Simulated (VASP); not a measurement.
# Settings for FeO: surface energy

FeO, slab, 10 atoms in the cell. SCAN; PAW potentials Fe, O (PBE set). VASP 6.6.1.

Wanted: surface energy, atoms not relaxed within 0.02 J/m²; face levels within 0.04 eV.

Crystal: FeO, Fm-3m; k-point spacing in the plane (1/Å): 0.25; Face: (1 1 0); Atomic planes: 5.

Face levels: vacuum level at each face, counted from the Fermi level.

## Vacuum (Å)

| Vacuum (Å) | Surface energy, atoms not relaxed (J/m²) | Face levels, largest deviation (eV) |
|---|---|---|
| 7 | 1.599 | 0.040 |
| 9 | no result | no result |
| 12 (reference) | 1.603 | 0.000 |
| 20 | no result | no result |

Chosen: 12; the next looser run gave no result to compare.

## The input

INCAR.step1:
```
SYSTEM = FeO
PREC = Accurate
ENCUT = 525
EDIFF = 1E-7
ISMEAR = 1
SIGMA = 0.1
LREAL = .FALSE.
LASPH = .TRUE.
ALGO = Normal
NELM = 120
LWAVE = .FALSE.
LCHARG = .FALSE.
METAGGA = SCAN
LMIXTAU = .TRUE.
KPAR = 4
ISPIN = 2
MAGMOM = 3 0
LMAXMIX = 4
LORBIT = 11
```

INCAR.step2, as INCAR.step1 but for:
```
- MAGMOM = 3 0
+ MAGMOM = 3 3 3 3 3 0 0 0 0 0
+ LVHAR = .TRUE.
+ LVACPOTAV = .TRUE.
+ LDIPOL = .TRUE.
+ IDIPOL = 3
+ DIPOL = 0.5 0.5 0.5
+ AMIN = 0.01
```

KPOINTS.step1:
```
Automatic mesh
0
Gamma
  9 6 35
  0 0 0
```

KPOINTS.step2:
```
Automatic mesh
0
Gamma
  9 6 1
  0 0 0
```

POSCAR.step1:
```
FeO
1.0
    3.0069958442      0.0000000000      0.0000000000
    0.0000000000      4.2525343049      0.0000000000
    1.5034979222      2.1262671525      1.5034979222
Fe O
1 1
Direct
    0.0000000000      0.0000000000      0.0000000000
    0.0000000000      0.5000000000      0.0000000000
```

POSCAR.step2:
```
FeO
1.0
    3.0069958442      0.0000000000      0.0000000000
    0.0000000000      4.2525343049      0.0000000000
    0.0000000000      0.0000000000     18.0139916872
Fe O
5 5
Direct
    0.2500000000      0.2500000000      0.3330744293
    0.7500000000      0.7500000000      0.4165372146
    0.2500000000      0.2500000000      0.5000000000
    0.7500000001      0.7500000000      0.5834627854
    0.2500000001      0.2500000000      0.6669255707
    0.2500000000      0.7500000000      0.3330744293
    0.7500000000      0.2500000000      0.4165372146
    0.2500000000      0.7500000000      0.5000000000
    0.7500000001      0.2500000000      0.5834627854
    0.2500000001      0.7500000000      0.6669255707
```

Commands (each step's output is kept before the next begins):
```
cat potpaw_PBE.64/Fe/POTCAR potpaw_PBE.64/O/POTCAR > POTCAR
cp INCAR.step1 INCAR
cp KPOINTS.step1 KPOINTS
cp POSCAR.step1 POSCAR
mpirun -np 4 vasp_std > vasp.out
rm WAVECAR CHG
cp INCAR.step2 INCAR
cp KPOINTS.step2 KPOINTS
cp POSCAR.step2 POSCAR
mpirun -np 4 vasp_std > vasp.out
```

Limits: The atoms keep their starting positions, so the number serves for convergence, not as the relaxed result; the moments start parallel, and no other order was tried.

The chosen input took VASP 6.6.1 1222 s on 4 cores (Intel Xeon Platinum 8559C (Emerald Rapids)), a shared host.
